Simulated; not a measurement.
CsAuBr3, settings compared

The command:

```bash
dft run input.yaml --threads 1 --pin off --max-ram 2560MiB --backend cpu --events-out ev --progress --plain --runs-dir out
```

Input:

```yaml
crystal:
  lattice:
    - [0.0, 7.740454, 0.0]
    - [7.740454, 0.0, 0.0]
    - [3.870227, 3.870227, -5.64029]
  atoms:
    - { symbol: Au, position: [0.0, 0.0, 0.0] }
    - { symbol: Au, position: [0.5, 0.5, 0.0] }
    - { symbol: Br, position: [0.222, 0.222, 0.0] }
    - { symbol: Br, position: [0.222, 0.778, 0.0] }
    - { symbol: Br, position: [0.778, 0.778, 0.0] }
    - { symbol: Br, position: [0.778, 0.222, 0.0] }
    - { symbol: Br, position: [0.7122, 0.7122, 0.5756] }
    - { symbol: Br, position: [0.2878, 0.2878, 0.4244] }
    - { symbol: Cs, position: [0.75, 0.25, 0.5] }
    - { symbol: Cs, position: [0.25, 0.75, 0.5] }
  symmetry: { tolerance: 0.0003 }
kpoints:
  mp_grid: { grid: [3, 3, 3], shift: [0, 0, 0] }
magnetization:
  spin_polarized: false
scf:
  occupations: { method: fermi_dirac }
hamiltonian:
  pseudopotentials: { kind: paw }
  xc: pbe
basis:
  ecutwfc: 420
output:
  forces: true
  stress: true
  eigenvalues: true
```

Origin of the cell: a database entry, scaled a little.

The smearing width isn't typed, so it takes its default of 0.1 eV.

Output of this run (shortened):

```
Pseudopotentials: kind: paw
Pseudopotential: Au, paw, valence charge 19, recommended cutoff 420 eV (normal), Au.paw
Pseudopotential: Br, paw, valence charge 7, recommended cutoff 420 eV (normal), Br.paw
Pseudopotential: Cs, paw, valence charge 9, recommended cutoff 420 eV (normal), Cs.paw
Functional definition: PBE
  exchange = pbe_x(kappa = kappa, mu = beta*pi^2/3)
  correlation = pbe_c(beta = beta)
Crystal: 10 atoms, lattice volume = 337.936 Å³
Basis set: ecut = 420 eV, 6567 PW (Γ), exchange–correlation on 108×108×108 points (8 copies of the dense FFT grid, shifted against one another)
Bands: 59, of which v1, the nominal top of the filled ones, is band 49 counted from 1 (48 counted from 0)
Symmetry: 16 space group operations
Space group: I4/mmm (ITA 139), of the structure as read, at distance tolerance 2.1e-3 Å
[… 7 lines left out …]
Initial density: superposition of atomic densities (neutral atoms: chi_scale 0, normalization atom), corrected by the library's trained network
Functional: x = pbe(κ = 0.804, μ = 0.219515), c = pbe(β = 0.066725)
SCF iter   1: F=—  HF=-54348.129606 eV  Δρ=9.12e-4  dr2=2.05e-3  defer=7
SCF iter   2: F=—  HF=-54348.140572 eV  Δρ=5.25e-4  dr2=9.09e-4  defer=8
SCF iter   3: F=—  HF=-54348.140797 eV  Δρ=3.28e-4  dr2=2.42e-4  defer=3
SCF iter   4: F=—  HF=-54348.141069 eV  Δρ=1.08e-4  dr2=5.50e-5  defer=3
SCF iter   5: F=—  HF=-54348.140978 eV  Δρ=3.52e-5  dr2=6.11e-6  defer=3
SCF iter   6: F=—  HF=-54348.140978 eV  Δρ=1.37e-5  dr2=9.65e-7  defer=3
SCF iter   7: F=-54348.140978 eV  HF=-54348.140978 eV  Δρ=3.45e-6  dr2=6.28e-8
SCF 1 converged in 7 iterations: F = -54348.140978 eV  dr2 = 6.28e-8
SCF converged after 7 iterations
Free energy (F): -54348.140978 eV
Harris-Foulkes:  -54348.140978 eV  (|F-HF|=2.03e-8)
Internal energy: -54348.138796 eV  (E = F + TS)
E sigma→0 (E₀):  -54348.139887 eV
Entropy (-TS):   -0.002182 eV (-0.218 meV/atom)
Fermi energy:    4.887643 eV
--- Per-component energies (eV) ---
  E_band       = -1135.320737
  E_kinetic    = 2296.523350
  E_local      = -9640.743000  (includes V_loc(G=0)·N_el)
  E_nonlocal   = 630.466254
  E_hartree    = 3918.894524
  E_xc         = -2391.337375
  E_vxc        = -1424.468268  (∫ρ·V_xc dr)
  E_paw        = -43027.381439  (= ΣΔE_a)
  E_vpaw       = -834.893440  (= ΣTr[D̂ρ^β])
  E_aug_tail   = 0.002753  (compensation charges beyond the density's cutoff)
  E_ewald      = -6134.563863
  E_smearing   = -0.002182  (= −TS)
  Σ components = -54348.140978   (vs F -54348.140978, Δ=0.00e0)
--- Forces (eV/Å), atoms counted from 1 ---
  atom   1  Au    -0.000000     0.000000     0.000000
  atom   2  Au     0.000000     0.000000     0.000000
  atom   3  Br     0.536822     0.536822     0.000000
[… 2 lines left out …]
  atom   6  Br     0.536822    -0.536822     0.000000
  atom   7  Br     0.000000     0.000000     0.529050
  atom   8  Br     0.000000     0.000000    -0.529050
  atom   9  Cs     0.000000     0.000000     0.000000
  atom  10  Cs     0.000000     0.000000     0.000000
  max |Σ_I F_I| component: 1.11e-16 eV/Å
--- Stress (GPa, compression-positive) ---
        2.992683       0.000000       0.000000
        0.000000       2.992683       0.000000
        0.000000       0.000000       2.786938
  P = ⅓ Tr σ = 2.9241 GPa (29.241 kbar)
```

The same input was run again with these changes:

1. `accuracy` default → high; `kpoints.mp_grid.grid` [3, 3, 3] → [2, 2, 2]
2. `scf.lower_state_search` default → "off"; `kpoints.mp_grid.shift` [0, 0, 0] → [0.5, 0.5, 0.5]; `accuracy` default → high
3. `total_charge` default → 1
4. `hamiltonian.xc` pbe → revpbe

```tsv
run	end	SCF iterations	P (GPa)	max force component (eV/Å)	moment (μB)	ΔE(σ→0) (meV/atom)
base	converged	7	2.92	0.537	–	0
1	converged	10	3.04	0.579	–	11.05
2	converged	10	2.91	0.575	–	-2.40
3	converged	10	–	0.580	–	–
4	converged	8	4.28	0.585	–	–
```

Energies are compared only where functional, datasets, charge and starting cell are the same.

Not properties of the system: run 1 (too coarse or loose: `kpoints.mp_grid.grid` = [2, 2, 2]).

Caveats of the base run: no spin-orbit coupling, though heavy elements are present.

Run 2: the k mesh keeps only part of the crystal's symmetry.
Run 3: charged cell with a uniform background, whose pressure depends on convention; no moments, though an odd count or open d shells may carry them; the k mesh is coarse if the cell is a metal.
Run 4: forces of this functional can be a tenth off on datasets made under PBE.

The base run ran for 6.4 s of wall time on 1 CPU thread(s) of a shared host, from the program's own first density.
